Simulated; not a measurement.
HfFe2:

```xyz
6
Lattice="0.0000 3.5094 3.5094 3.5094 0.0000 3.5094 3.5094 3.5094 0.0000" Properties=species:S:1:pos:R:3 pbc="T T T"
Hf    5.2641    5.2641    5.2641
Hf    3.5094    3.5094    3.5094
Fe    2.6321    2.6321    0.8774
Fe    2.6321    0.8774    2.6321
Fe    0.8774    2.6321    2.6321
Fe    0.8774    0.8774    0.8774
```

The cell comes from a database or a generator and needn't be the stable form of this composition.

```yaml
Program: an electronic-structure code
Task: single point
Functional: PBE
Potentials_or_basis: built-in PAW
Cutoff: "420 eV (not typed: the program's choice for these potentials)"
k_mesh: 7 × 7 × 7
Occupations: fermi-dirac, width 0.05 eV
Spin: collinear spin, ferromagnetic start
Starting_moments: "[0.0, 0.0, 3.0, 3.0, 3.0, 3.0] μB"
```

On this cell: pressure -2.0 GPa; largest force zero by symmetry; net moment 6.46 μB per cell; site moments Hf -0.34; Fe +1.93 μB; band gap on the k mesh none (metal or under the smearing width).

The same run follows on a disturbed copy (atoms moved at random, drawn with an rms of 0.05 Å):

```
Hf Fe
1.0
     0.00000    3.50941    3.50941
     3.50941    0.00000    3.50941
     3.50941    3.50941    0.00000
Hf Fe
2 4
Direct
  0.74685 0.75262 0.74053
  0.50393 0.49489 0.50482
  0.12537 0.13190 0.62479
  0.12725 0.63838 0.11555
  0.61274 0.13936 0.12781
  0.12346 0.13077 0.12377
```

Q: What changes?

A: The energy (extrapolated to zero smearing) moves by +9.3 meV/atom; pressure -1.7 GPa; largest force 0.627 eV/Å; net moment 6.46 μB per cell; site moments Hf -0.32; Fe +1.90, +1.93, +1.91, +1.94 μB; band gap on the k mesh none (metal or under the smearing width).

Forces on the atoms (eV/Å):
```
Hf   0.314  0.507  0.191
Hf   0.011 -0.514  0.191
Fe  -0.006 -0.239 -0.116
Fe   0.114 -0.006 -0.427
Fe  -0.536  0.254  0.120
Fe   0.102 -0.002  0.041
```

Stress tensor (GPa, compression positive):
```
-1.68 -0.01  0.78
-0.01 -1.78  0.19
 0.78  0.19 -1.72
```

Of two timed runs behind this (PBE single point; inputs of 6 atoms), the shorter took 17 s of wall time and the longer 4.5 min, on 2 threads of Arm Neoverse V1. Launch command: `dft run input.yaml --threads 2 --pin off --max-ram 5120MiB --backend cpu --events-out ev --progress --plain --runs-dir out`. The hosts were shared with other jobs. The program was a development build.
